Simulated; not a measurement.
**CuSe: one candidate structure**

Aim: relax CuSe from this start, structure listed in a database for this formula (P6_3/mmc, No. 194), and see where it ends.

Computed with an electronic-structure code (DFT PBE, scalar-relativistic, plane waves, PAW, unless a step's input says otherwise).

## 1. The starting structure

It takes space group P6_3/mmc (No. 194, hexagonal). The conventional cell has a = 4.021 Å, b = 4.021 Å, c = 17.485 Å, α = 90.00°, β = 90.00°, γ = 120.00°. Cu (site symmetry -6m2) is surrounded by 3 Se at 2.32 Å. Around Cu (site symmetry 3m) lie 4 Se at 2.42 to 2.49 Å. Se (site symmetry -6m2) is surrounded by 5 Cu at 2.32 to 2.49 Å. Around Se (site symmetry 3m) lie 3 Cu at 2.42 Å and 1 Se at 2.43 Å.

Structure file:

```cif
data_structure
_symmetry_space_group_name_H-M 'P 1'
_symmetry_Int_Tables_number 1
_cell_length_a 4.0208
_cell_length_b 4.0208
_cell_length_c 17.4846
_cell_angle_alpha 90.000
_cell_angle_beta 90.000
_cell_angle_gamma 120.000
_cell_volume 244.81
loop_
_atom_site_label
_atom_site_type_symbol
_atom_site_fract_x
_atom_site_fract_y
_atom_site_fract_z
_atom_site_occupancy
Cu1 Cu 0.66667 0.33333 0.25000 1
Cu2 Cu 0.33333 0.66667 0.75000 1
Cu3 Cu 0.66667 0.33333 0.60774 1
Cu4 Cu 0.33333 0.66667 0.10774 1
Cu5 Cu 0.33333 0.66667 0.39226 1
Cu6 Cu 0.66667 0.33333 0.89226 1
Se1 Se 0.66667 0.33333 0.75000 1
Se2 Se 0.33333 0.66667 0.25000 1
Se3 Se 0.00000 0.00000 0.56946 1
Se4 Se 0.00000 0.00000 0.06946 1
Se5 Se 0.00000 0.00000 0.43054 1
Se6 Se 0.00000 0.00000 0.93054 1
```

## 2. Quick check of gap, pressure and forces

input.yaml reads:

```yaml
crystal:
  lattice:
    - [4.020849461, 0.0, 0.0]
    - [-2.0104247305, 3.482157778, 0.0]
    - [0.0, 0.0, 17.484592]
  atoms:
    - { symbol: Cu, position: [0.66666667, 0.33333333, 0.25], spin: 1.0 }
    - { symbol: Cu, position: [0.33333333, 0.66666667, 0.75], spin: 1.0 }
    - { symbol: Cu, position: [0.66666667, 0.33333333, 0.607737], spin: 1.0 }
    - { symbol: Cu, position: [0.33333333, 0.66666667, 0.107737], spin: 1.0 }
    - { symbol: Cu, position: [0.33333333, 0.66666667, 0.392263], spin: 1.0 }
    - { symbol: Cu, position: [0.66666667, 0.33333333, 0.892263], spin: 1.0 }
    - { symbol: Se, position: [0.66666667, 0.33333333, 0.75] }
    - { symbol: Se, position: [0.33333333, 0.66666667, 0.25] }
    - { symbol: Se, position: [0.0, 0.0, 0.569457] }
    - { symbol: Se, position: [0.0, 0.0, 0.069457] }
    - { symbol: Se, position: [0.0, 0.0, 0.430543] }
    - { symbol: Se, position: [0.0, 0.0, 0.930543] }
basis:
  ecutwfc: 420
kpoints:
  mp_grid: { grid: [6, 6, 1] }
hamiltonian:
  xc: pbe
scf:
  occupations: { method: gaussian, width: 0.1 }
  lower_state_search: "off"
output:
  forces: true
  stress: true
  eigenvalues: true
  populations: true
magnetization:
  spin_polarized: true
```

Launch:

```
> dft run input.yaml --threads 4 --pin off --max-ram 8192MiB --backend cpu --events-out ev --progress --plain --runs-dir out
```

Log, cut to the lines that bear on the results:

```text
[...]
SCF converged after 21 iterations
Magnetization: 0.0000 μB (105.0000 up, 105.0000 down)
Absolute magnetization: 0.0000 μB (∫|ρ↑−ρ↓|, with the PAW one-centre terms)
Spin contamination: 0.0000 ħ² per cell (⟨S²⟩ above its minimum at these occupations)
[...]
Free energy (F): -72566.993675 eV
[...]
E sigma→0 (E₀):  -72566.980811 eV
Entropy (-TS):   -0.025729 eV (-2.144 meV/atom)
Fermi energy:    9.197444 eV
[...]
--- Forces (eV/Å), atoms counted from 1 ---
  atom   1  Cu     0.00000000     0.00000000     0.00000000
  atom   2  Cu     0.00000000    -0.00000000     0.00000000
  atom   3  Cu     0.00000000    -0.00000000     0.05534209
  atom   4  Cu     0.00000000     0.00000000     0.05534209
  atom   5  Cu    -0.00000000     0.00000000    -0.05534209
  atom   6  Cu     0.00000000    -0.00000000    -0.05534209
  atom   7  Se    -0.00000000     0.00000000     0.00000000
  atom   8  Se     0.00000000    -0.00000000     0.00000000
[...]
--- Stress (GPa, compression-positive) ---
        0.551029       0.000000       0.000000
        0.000000       0.551029       0.000000
        0.000000       0.000000       0.463720
  P = ⅓ Tr σ = 0.5219 GPa (5.219 kbar)
--- Band table (eV; the first three rows and the last of 14) ---
[...]
--- Löwdin populations: 12 sites ---
  site symbol       q [e]    m [muB]
     0     Cu     18.4292    -0.0000
     1     Cu     18.4292    -0.0000
     2     Cu     18.3980     0.0000
     3     Cu     18.3980     0.0000
     4     Cu     18.3980     0.0000
     5     Cu     18.3980     0.0000
     6     Se     16.6815     0.0000
     7     Se     16.6815     0.0000
     8     Se     16.3012     0.0000
     9     Se     16.3012     0.0000
    10     Se     16.3012     0.0000
    11     Se     16.3012     0.0000
  spilling = 0.004675 (of n_electrons = 210.000000)
```

Run time: 23 s. Hardware: 4 threads of an x86-64 CPU, shared host; peak memory 1.1 GiB.

Site by site:

| atom | Löwdin electrons |
| --- | --- |
| Cu1 | 18.43 |
| Cu2 | 18.43 |
| Cu3 | 18.40 |
| Cu4 | 18.40 |
| Cu5 | 18.40 |
| Cu6 | 18.40 |
| Se7 | 16.68 |
| Se8 | 16.68 |
| Se9 | 16.30 |
| Se10 | 16.30 |
| Se11 | 16.30 |
| Se12 | 16.30 |

The Löwdin counts miss 0.98 of the 210 electrons, which the atomic orbitals do not span, so they are no charges.

Read-out: pressure 0.5 GPa, largest force 0.06 eV/Å, gap on this mesh none (metal). By this gap the next run takes a mesh of 12×12×2.

## 3. Relaxing cell and atoms

input.yaml reads:

```yaml
crystal:
  lattice:
    - [4.020849461, 0.0, 0.0]
    - [-2.0104247305, 3.482157778, 0.0]
    - [0.0, 0.0, 17.484592]
  atoms:
    - { symbol: Cu, position: [0.66666667, 0.33333333, 0.25] }
    - { symbol: Cu, position: [0.33333333, 0.66666667, 0.75] }
    - { symbol: Cu, position: [0.66666667, 0.33333333, 0.607737] }
    - { symbol: Cu, position: [0.33333333, 0.66666667, 0.107737] }
    - { symbol: Cu, position: [0.33333333, 0.66666667, 0.392263] }
    - { symbol: Cu, position: [0.66666667, 0.33333333, 0.892263] }
    - { symbol: Se, position: [0.66666667, 0.33333333, 0.75] }
    - { symbol: Se, position: [0.33333333, 0.66666667, 0.25] }
    - { symbol: Se, position: [0.0, 0.0, 0.569457] }
    - { symbol: Se, position: [0.0, 0.0, 0.069457] }
    - { symbol: Se, position: [0.0, 0.0, 0.430543] }
    - { symbol: Se, position: [0.0, 0.0, 0.930543] }
basis:
  ecutwfc: 420
kpoints:
  mp_grid: { grid: [12, 12, 2] }
hamiltonian:
  xc: pbe
scf:
  occupations: { method: gaussian, width: 0.1 }
output:
  forces: true
  stress: true
  eigenvalues: true
  write_density: true
  write_potential: true
  elf: true
  volumetric_format: npy
relax:
  adjacent_minimum: "off"
  f_tol: 0.01
  max_steps: 80
  cell: { stress_tol: 0.05 }
```

Launch:

```
> dft run input.yaml --threads 4 --pin off --max-ram 8192MiB --backend cpu --events-out ev --progress --plain --runs-dir out
```

Log:

```text
Warning: RAYON_NUM_THREADS=4 ignored (pool sized by the plan → 4); use --threads N
Engine: dft, x86_64-unknown-linux-gnu
Pseudopotentials: kind: paw
Pseudopotential: Cu, paw, valence charge 19, recommended cutoff 420 eV (normal), Cu.paw
Pseudopotential: Se, paw, valence charge 16, recommended cutoff 420 eV (normal), Se.paw
Functional definition: PBE
  parameter kappa = 0.804
  parameter beta = 0.06672455060314922
  exchange = pbe_x(kappa = kappa, mu = beta*pi^2/3)
  correlation = pbe_c(beta = beta)
Crystal: 12 atoms, lattice volume = 244.806 Å³
Basis set: ecut = 420 eV, 4835 PW (Γ), exchange–correlation on 54×54×240 points (8 copies of the dense FFT grid, shifted against one another)
Bands: 126, of which v1, the nominal top of the filled ones, is band 105 counted from 1 (104 counted from 0)
Symmetry: 24 space group operations
Space group: P63/mmc (ITA 194), of the structure as read, at distance tolerance 6.3e-5 Å
k-points: 38 of 288
Non-local potential: Cu, projectors of the file, l = 0: 3, l = 1: 2, l = 2: 3, l = 3: 1
Non-local potential: Se, projectors of the file, l = 0: 2, l = 1: 2, l = 2: 3, l = 3: 1
PAW form: soft (Blöchl's): semilocal exchange-correlation on the pseudo side does not see the compensation charge
PAW one-centre angular grid: Cu, 590 points (default); XC on 64 Gauss nodes
PAW one-centre angular grid: Se, 590 points (default); XC on 64 Gauss nodes
Initial density: superposition of atomic densities (neutral atoms: chi_scale 0, normalization atom), corrected by the library's trained network
Initial wavefunctions: pseudopotential atomic-orbital guess
Functional: x = pbe(κ = 0.804, μ = 0.2195149727645171), c = pbe(β = 0.06672455060314922)
SCF iter   1: F=—  HF=-72567.048691 eV  |F-HF|=—  |Δ(HF+E_count)|=         —  Δρ=7.15e-3  dr2=2.59e-1  ethr=1.77e-3  ⟨swp⟩=5.0  Hψ=16300  notcnv=0  defer=184
preconditioner: auto → LDOS  [metal: Δε(μ)=0.019 eV  Ē_g=9.187 eV  σ=0.100 eV  W_gap=0.10  n_scr=80 (ndim 8)  ℏωp=24.0 eV  f_vac=0.114  D(μ)=4.48/eV (n_scr^D=16)  β→1.0]
SCF iter   2: F=—  HF=-72567.023797 eV  |F-HF|=—  |Δ(HF+E_count)|=   2.49e-2  Δρ=2.01e-3  dr2=9.35e-3  ethr=1.23e-4  ⟨swp⟩=1.3  Hψ=5529  notcnv=0  defer=435
SCF iter   3: F=—  HF=-72567.028052 eV  |F-HF|=—  |Δ(HF+E_count)|=   4.25e-3  Δρ=2.67e-3  dr2=1.80e-2  ethr=4.45e-6  ⟨swp⟩=2.0  Hψ=8348  notcnv=0  defer=435
SCF iter   4: F=—  HF=-72567.025015 eV  |F-HF|=—  |Δ(HF+E_count)|=   3.04e-3  Δρ=6.13e-4  dr2=5.48e-4  ethr=4.45e-6  ⟨swp⟩=2.0  Hψ=6088  notcnv=0  defer=435
SCF iter   5: F=—  HF=-72567.024935 eV  |F-HF|=—  |Δ(HF+E_count)|=   8.01e-5  Δρ=1.94e-4  dr2=8.57e-5  ethr=2.61e-7  ⟨swp⟩=2.0  Hψ=7534  notcnv=0  defer=435
SCF iter   6: F=—  HF=-72567.025045 eV  |F-HF|=—  |Δ(HF+E_count)|=   1.10e-4  Δρ=2.86e-5  dr2=1.92e-6  ethr=4.08e-8  ⟨swp⟩=2.0  Hψ=5920  notcnv=0  defer=431
SCF iter   7: F=—  HF=-72567.025047 eV  |F-HF|=—  |Δ(HF+E_count)|=   1.91e-6  Δρ=1.46e-5  dr2=3.98e-7  ethr=9.14e-10  ⟨swp⟩=2.0  Hψ=6116  notcnv=0  defer=431
SCF iter   8: F=-72567.025047 eV  HF=-72567.025047 eV  |F-HF|=7.28e-8  |Δ(HF+E_count)|=   1.15e-7  Δρ=6.53e-6  dr2=7.94e-8  ethr=4.76e-11  ⟨swp⟩=13.5  Hψ=37624  notcnv=0
SCF 1 converged in 8 iterations: F = -72567.025047 eV  dr2 = 7.94e-8
relax step   1: F+E_penalty+E_count = -72567.02504713 eV  Δ(F+E_penalty+E_count) = +0.000e0 eV  max|allowed force component| = 9.474e-3 eV/Å  Δτ_max = 0.0000 Å  P = +0.452 GPa  Ω = 244.806 Å³  (8 SCF iters, dr2 threshold 1.00e-7 eV, accepted)
[... 12 lines left out ...]
relax step   2: F+E_penalty+E_count = -72567.02720934 eV  Δ(F+E_penalty+E_count) = -2.162e-3 eV  max|allowed force component| = 8.900e-3 eV/Å  Δτ_max = 0.0029 Å  P = +0.116 GPa  Ω = 246.119 Å³  energy of the carried Pulay correction = -3.405e-4 eV  (5 SCF iters, dr2 threshold 8.83e-7 eV, accepted)
[... 10 lines left out ...]
relax step   3: F+E_penalty+E_count = -72567.02729709 eV  Δ(F+E_penalty+E_count) = -8.775e-5 eV  max|allowed force component| = 2.294e-3 eV/Å  Δτ_max = 0.0013 Å  P = +0.006 GPa  Ω = 246.537 Å³  energy of the carried Pulay correction = -4.535e-4 eV  (6 SCF iters, dr2 threshold 4.79e-8 eV, accepted)
[... 11 lines left out ...]
relax step   4: F+E_penalty+E_count = -72567.02773406 eV  Δ(F+E_penalty+E_count) = -4.370e-4 eV  max|allowed force component| = 2.284e-3 eV/Å  Δτ_max = 0.0000 Å  P = +0.004 GPa  Ω = 246.537 Å³  stress off target by 6.03e-3 GPa  SCF on the basis re-selected at this cell (its energy is not comparable with the rows above)  (7 SCF iters)
basis re-selected at this cell: Δ(F+E_penalty+E_count) = -4.370e-4 eV, ΔP = -0.002 GPa vs the last step (what re-selecting the basis moved, of the pressure what is left beyond the Pulay correction that the steps carried, after the strain that the cell walked since its last selection, with what the two solves' SCF thresholds leave and, on support functions, any second-order correction that the steps lacked; it is no measure of the basis error at this ecutwfc). This SCF's stress stands 6.03e-3 GPa from its target on what of the cell is left free (relax.cell.stress_tol is 5.00e-2 GPa) and its largest allowed force component is 2.28e-3 eV/Å (relax.f_tol is 1.00e-2 eV/Å): within both
SCF converged after 7 iterations
Free energy (F): -72567.027734 eV
Harris-Foulkes:  -72567.027734 eV  (|F-HF|=2.91e-11)
Internal energy: -72567.005051 eV  (E = F + TS)
E sigma→0 (E₀):  -72567.016392 eV
Entropy (-TS):   -0.022683 eV (-1.890 meV/atom)
Fermi energy:    9.166094 eV
--- Per-component energies (eV) ---
  E_band       = -5190.716833
  E_kinetic    = 2504.732912
  E_local      = -46246.258812  (includes V_loc(G=0)·N_el)
  E_nonlocal   = -1191.414718
  E_hartree    = 21237.843806
  E_xc         = -1153.052768
  E_vxc        = -1269.928971  (∫ρ·V_xc dr)
  E_paw        = -21481.471973  (= ΣΔE_a)
  E_vpaw       = -1463.531320  (= ΣTr[D̂ρ^β])
  E_aug_tail   = -0.001800  (compensation charges beyond the density's cutoff)
  E_ewald      = -26237.381697
  E_smearing   = -0.022683  (= −TS)
  E_closure    = -0.000000  (closes the sum)
  Σ components = -72567.027734   (vs F -72567.027734, Δ=0.00e0)
--- Forces (eV/Å), atoms counted from 1 ---
  atom   1  Cu     0.00000000     0.00000000     0.00000000
  atom   2  Cu     0.00000000    -0.00000000     0.00000000
  atom   3  Cu     0.00000000    -0.00000000    -0.00228385
  atom   4  Cu     0.00000000     0.00000000    -0.00228385
  atom   5  Cu     0.00000000     0.00000000     0.00228385
  atom   6  Cu     0.00000000    -0.00000000     0.00228385
  atom   7  Se     0.00000000     0.00000000     0.00000000
  atom   8  Se     0.00000000    -0.00000000     0.00000000
  atom   9  Se     0.00000000     0.00000000    -0.00045077
  atom  10  Se     0.00000000    -0.00000000    -0.00045077
  atom  11  Se     0.00000000    -0.00000000     0.00045077
  atom  12  Se     0.00000000     0.00000000     0.00045077
  max |Σ_I F_I| component: 4.16e-17 eV/Å
--- Stress (GPa, compression-positive) ---
        0.006032      -0.000000       0.000000
       -0.000000       0.006032       0.000000
        0.000000       0.000000      -0.000030
  P = ⅓ Tr σ = 0.0040 GPa (0.040 kbar)
--- Band table (eV; the first three rows and the last of 38) ---
  k-point 0: bands = ["-102.8107", "-102.8107", "-102.8107", "-102.8107", "-102.7782", "-102.7782", "-60.2420", "-60.2420", "-60.2420", "-60.2420", "-60.2184", "-60.2184", "-60.2184", "-60.2184", "-60.2184", "-60.2184", "-60.2184", "-60.2184", "-60.1672", "-60.1672", "-60.1672", "-60.1672", "-60.0288", "-60.0288", "-39.1077", "-39.1077", "-39.0461", "-39.0461", "-39.0302", "-39.0302", "-39.0302", "-39.0302", "-39.0121", "-39.0121", "-39.0121", "-39.0121", "-38.8677", "-38.8677", "-38.8677", "-38.8677", "-38.8660", "-38.8660", "-38.8660", "-38.8660", "-38.5394", "-38.5394", "-38.5298", "-38.5298", "-38.5298", "-38.5298", "-38.5290", "-38.5290", "-38.5290", "-38.5290", "-5.5691", "-5.5291", "-4.5697", "-4.4269", "-3.4446", "-3.3056", "3.2878", "3.8260", "4.5861", "5.0408", "5.0408", "5.0411", "5.0411", "5.1820", "5.2359", "5.2359", "5.2386", "5.2386", "5.7367", "5.7367", "5.7433", "5.7433", "6.9474", "6.9474", "6.9564", "6.9756", "6.9756", "7.0114", "7.0364", "7.0372", "7.0372", "7.0653", "7.0653", "7.1255", "7.1533", "7.1533", "7.1616", "7.1616", "7.6552", "8.5847", "8.8200", "8.8200", "8.8683", "8.8683", "9.4278", "9.5546", "9.5546", "9.8275", "9.8275", "9.9183", "9.9183", "10.1625", "10.1625", "10.9420", "11.1725", "11.2723", "11.5569", "12.0393", "12.6774", "13.2564", "14.6854", "15.2085", "15.2085", "15.4278", "15.4278", "15.5760", "15.5760", "15.8309", "15.8309", "15.8354", "15.8354", "15.9207"]
[... 3 lines left out ...]
--- Relaxed structure (3 steps of the walk, 3 accepted, 1 SCFs on fresh bases) ---
  F+E_penalty+E_count = -72567.02773406 eV   max|allowed force component| = 2.284e-3 eV/Å   (the final SCF, on the basis selected at the relaxed cell)
  cell:  # Å, volume = 246.5374 Å³
    - [4.026534836823692, 0.0, 0.0]
    - [-2.013267418411846, 3.487081457912347, 0.0]
    - [0.0, 0.0, 17.558576169504757]
  atoms:
    - { symbol: Cu, position: [0.6666666666666667, 0.33333333333333337, 0.25] }
    - { symbol: Cu, position: [0.33333333333333337, 0.6666666666666667, 0.7500000000000001] }
    - { symbol: Cu, position: [0.6666666666666667, 0.33333333333333337, 0.6078289422275097] }
    - { symbol: Cu, position: [0.33333333333333337, 0.6666666666666667, 0.10782894222750972] }
    - { symbol: Cu, position: [0.33333333333333337, 0.6666666666666667, 0.39217105777249034] }
    - { symbol: Cu, position: [0.6666666666666667, 0.33333333333333337, 0.8921710577724904] }
    - { symbol: Se, position: [0.6666666666666667, 0.33333333333333337, 0.7500000000000001] }
    - { symbol: Se, position: [0.33333333333333337, 0.6666666666666667, 0.25] }
    - { symbol: Se, position: [-1.648069051837925e-33, -2.1981295982413542e-33, 0.5693272630825937] }
    - { symbol: Se, position: [1.2549189221984549e-33, 1.6919030019663053e-33, 0.06932726308259372] }
    - { symbol: Se, position: [1.1591217548051999e-33, 1.6919030019663053e-33, 0.4306727369174063] }
    - { symbol: Se, position: [-1.4255113126089688e-33, -1.4975550067347613e-33, 0.9306727369174064] }
```

It took 1.8 min on 4 threads of an x86-64 CPU, shared host; peak memory 1.5 GiB.

The steps of the relaxation:

```csv
step,E - E(step 1) (eV/cell),largest force component (eV/Å),pressure (GPa),volume (Å³)
1,0.0000,0.0095,0.45,244.81
2,-0.0022,0.0089,0.12,246.12
3,-0.0022,0.0023,0.01,246.54
4,-0.0027,0.0023,0.00,246.54
```

Step 1 is the start. Step 4 repeats the geometry before it on a plane-wave basis chosen anew for that cell, so its energy need not be comparable with the rows above.

|  | before | after | change |
| --- | --- | --- | --- |
| a (Å) | 4.021 | 4.027 | +0.1 % |
| b (Å) | 4.021 | 4.027 | +0.1 % |
| c (Å) | 17.485 | 17.559 | +0.4 % |
| volume (Å³/atom) | 20.40 | 20.54 | +0.7 % |
| shortest distance (Å) | 2.321 | 2.325 | +0.1 % |
| space group (0.01 Å) | P6_3/mmc | P6_3/mmc | same |

The run keeps the 24 symmetry operations of the start, so it could not have lowered the symmetry.

Density in a lattice plane of the grid's cell (edges 4.03 and 17.56 Å, at 0.333 of the third edge), which holds Cu and Se.

Values in e/Å³, 12 rows by 6 columns:
```
 0.26  0.30  0.26  1.25 15.71  1.24
 0.07  0.04  0.07  0.22  0.44  0.22
 0.29  0.19  0.29  2.41 45.31  2.39
 0.07  0.04  0.07  0.22  0.44  0.22
 0.26  0.30  0.26  1.25 15.71  1.24
 0.07  0.10  0.07  0.03  0.00  0.03
 0.26  0.48  0.26  0.06  0.03  0.06
 0.07  0.09  0.07  0.06  0.07  0.06
 0.29  0.31  0.29  3.02 70.10  3.00
 0.07  0.09  0.07  0.06  0.07  0.06
 0.26  0.48  0.26  0.06  0.03  0.06
 0.07  0.10  0.07  0.03  0.00  0.03
```
Columns run along the first of these edges and rows up along the second, over one cell in 6 and 12 even steps from the bottom left corner. Atoms in the plane (fractional): Cu at (0.67, 0.25), Cu at (0.67, 0.61), Cu at (0.67, 0.89), Se at (0.67, 0.75).

ELF in the same plane.

Values, 12 rows by 6 columns:
```
0.49 0.71 0.49 0.18 0.48 0.18
0.11 0.05 0.11 0.19 0.19 0.19
0.47 0.16 0.47 0.72 0.09 0.72
0.11 0.05 0.11 0.19 0.19 0.19
0.49 0.71 0.49 0.18 0.48 0.18
0.10 0.17 0.10 0.03 0.03 0.03
0.49 0.56 0.49 0.14 0.02 0.14
0.11 0.13 0.11 0.08 0.11 0.08
0.47 0.64 0.47 0.22 0.93 0.22
0.11 0.13 0.11 0.08 0.11 0.08
0.49 0.56 0.49 0.14 0.02 0.14
0.10 0.17 0.10 0.03 0.03 0.03
```
Columns run along the first of these edges and rows up along the second, over one cell in 6 and 12 even steps from the bottom left corner. Atoms in the plane (fractional): Cu at (0.67, 0.25), Cu at (0.67, 0.61), Cu at (0.67, 0.89), Se at (0.67, 0.75).

Both are smooth fields of the valence electrons: close to the nuclei they are not physical.

Outside the cores ELF peaks at 0.84 on the Se–Cu line, 0.9 Å from Se; 0.80 in the shell around Se, 0.8 Å from Se; 0.69 on the Se–Se line, 1.2 Å from Se.

## 4. Results

Formation energies count from the elements, computed with the same settings in runs not shown here.

```
                          quantity                                                                        value
                              cell  a = 4.027 Å, b = 4.027 Å, c = 17.559 Å, α = 90.00°, β = 90.00°, γ = 120.00°
                       space group                                                           P6_3/mmc (No. 194)
                            volume                                                                20.54 Å³/atom
                   gap on the mesh                                                                 none (metal)
formation energy from the elements                                                               -0.124 eV/atom
```

In words: The space group stayed P6_3/mmc, and from the first guess the volume went from 20.40 to 20.54 Å³/atom. With -0.12 eV/atom it lies under the elements, which doesn't yet make it stable against other compounds of them.
